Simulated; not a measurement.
A plane-wave DFT run (scalar-relativistic PAW potentials unless the input names others): input and command.

```yaml
crystal:
  lattice:
    - [12.6388667674, 0.0, 0.0]
    - [-6.3194333837, -10.9455796956, 0.0]
    - [0.0, 0.0, -16.9394672175]
  atoms:
    - { symbol: W, position: [0.9198317945, 0.5849158973, -0.0057026704], spin: 0.25 }
    - { symbol: W, position: [0.1650841027, 0.5849158973, -0.0057026704], spin: 0.25 }
    - { symbol: W, position: [0.9161504565, 0.332300913, -0.0012765841] }
    - { symbol: W, position: [0.4159762897, 0.583610609, 0.0013580713] }
    - { symbol: W, position: [0.166389391, 0.3340237103, 0.0013580713] }
    - { symbol: W, position: [0.916836587, 0.0834182935, 0.0009021141] }
    - { symbol: W, position: [0.6676343194, 0.583610609, 0.0013580713] }
    - { symbol: W, position: [0.4166666667, 0.3333333333, 0.0024917397] }
    - { symbol: W, position: [0.166389391, 0.0823656806, 0.0013580713] }
    - { symbol: W, position: [0.9161504565, 0.8338495435, -0.0012765841] }
    - { symbol: W, position: [0.6676343194, 0.3340237103, 0.0013580713] }
    - { symbol: W, position: [0.4159762897, 0.0823656806, 0.0013580713] }
    - { symbol: W, position: [0.1650841027, 0.8301682055, -0.0057026704], spin: 0.25 }
    - { symbol: W, position: [0.6665817065, 0.0834182935, 0.0009021141] }
    - { symbol: W, position: [0.417699087, 0.8338495435, -0.0012765841] }
    - { symbol: W, position: [0.6665817065, 0.833163413, 0.0009021141] }
    - { symbol: W, position: [0.0833333333, 0.6666666667, 0.1030743005], spin: 0.25 }
    - { symbol: S, position: [0.3283740464, 0.6687278809, 0.0922297575] }
    - { symbol: S, position: [0.0812721191, 0.4216259536, 0.0922297575] }
    - { symbol: S, position: [0.5834627846, 0.6669255692, 0.094394642] }
    - { symbol: S, position: [0.3326374535, 0.4173625465, 0.094971828] }
    - { symbol: S, position: [0.0830744308, 0.1665372154, 0.094394642] }
    - { symbol: S, position: [0.8403538346, 0.6687278809, 0.0922297575] }
    - { symbol: S, position: [0.584725093, 0.4173625465, 0.094971828] }
    - { symbol: S, position: [0.3326374535, 0.165274907, 0.094971828] }
    - { symbol: S, position: [0.0812721191, 0.9096461654, 0.0922297575] }
    - { symbol: S, position: [0.8403538346, 0.4216259536, 0.0922297575] }
    - { symbol: S, position: [0.5834627846, 0.1665372154, 0.094394642] }
    - { symbol: S, position: [0.3283740464, 0.9096461654, 0.0922297575] }
    - { symbol: S, position: [0.8336285985, 0.1672571969, 0.0933042231] }
    - { symbol: S, position: [0.5827428031, 0.9163714015, 0.0933042231] }
    - { symbol: S, position: [0.8336285985, 0.9163714015, 0.0933042231] }
    - { symbol: S, position: [0.0833333333, 0.6666666667, 0.8980914201] }
    - { symbol: S, position: [0.337554043, 0.6683848651, 0.9051256475] }
    - { symbol: S, position: [0.0816151349, 0.412445957, 0.9051256475] }
    - { symbol: S, position: [0.5827537014, 0.6655074027, 0.9085935528] }
    - { symbol: S, position: [0.3335424798, 0.4164575202, 0.909037405] }
    - { symbol: S, position: [0.0844925973, 0.1672462986, 0.9085935528] }
    - { symbol: S, position: [0.8308308222, 0.6683848651, 0.9051256475] }
    - { symbol: S, position: [0.5829150403, 0.4164575202, 0.909037405] }
    - { symbol: S, position: [0.3335424798, 0.1670849597, 0.909037405] }
    - { symbol: S, position: [0.0816151349, 0.9191691778, 0.9051256475] }
    - { symbol: S, position: [0.8308308222, 0.412445957, 0.9051256475] }
    - { symbol: S, position: [0.5827537014, 0.1672462986, 0.9085935528] }
    - { symbol: S, position: [0.337554043, 0.9191691778, 0.9051256475] }
    - { symbol: S, position: [0.8322509633, 0.1645019265, 0.9071293834] }
    - { symbol: S, position: [0.5854980735, 0.9177490367, 0.9071293834] }
    - { symbol: S, position: [0.8322509633, 0.9177490367, 0.9071293834] }
  host:
    lattice:
      - [3.1597166919, 0.0, 0.0]
      - [-1.5798583459, 2.7363949239, 0.0]
      - [0.0, 0.0, 16.9394672175]
    atoms:
      - { symbol: W, position: [0.3333333333, 0.6666666667, 0.0] }
      - { symbol: S, position: [0.6666666667, 0.3333333333, 0.9069626206] }
      - { symbol: S, position: [0.6666666667, 0.3333333333, 0.0930373794] }
total_charge: 1
basis:
  ecutwfc: 420
  xc_grid: 2
kpoints:
  mp_grid: { grid: [2, 2, 2], shift: [0.0, 0.0, 0.0] }
hamiltonian:
  xc: pbe
  dispersion: d3bj
scf:
  occupations: { method: fermi_dirac, width: 0.3 }
  n_extra_bands: 0
  max_iter: 80
output:
  forces: true
  eigenvalues: true
magnetization:
  spin_polarized: true
```

```bash
dft run input.yaml --threads 4 --pin off --max-ram 10240MiB --backend cpu --events-out ev --progress --plain --runs-dir out
```

Task: What will the program do with this input?

Result: The program refuses it, because of too few bands (scf.n_extra_bands: not typed → 0). Also changed, but not at fault: scf.occupations: {"method": "gaussian", "width": 0.01} → {"method": "fermi_dirac", "width": 0.3}. With the sound run's settings it is accepted.

Abridged log:
```
Error: inconsistent input (scf.n_extra_bands, scf.occupations.method): n_bands = 212 leaves no empty band above the 212 bands per channel that the deck's 423 electrons occupy, and the occupations search for the Fermi level (a smearing at a finite width, or tetrahedra): a level found among occupied bands alone can fill a metal as an insulator; raise scf.n_extra_bands until at least 213 bands are solved (omitted, it auto-derives to 303) (see scf.n_extra_bands in the input reference)
```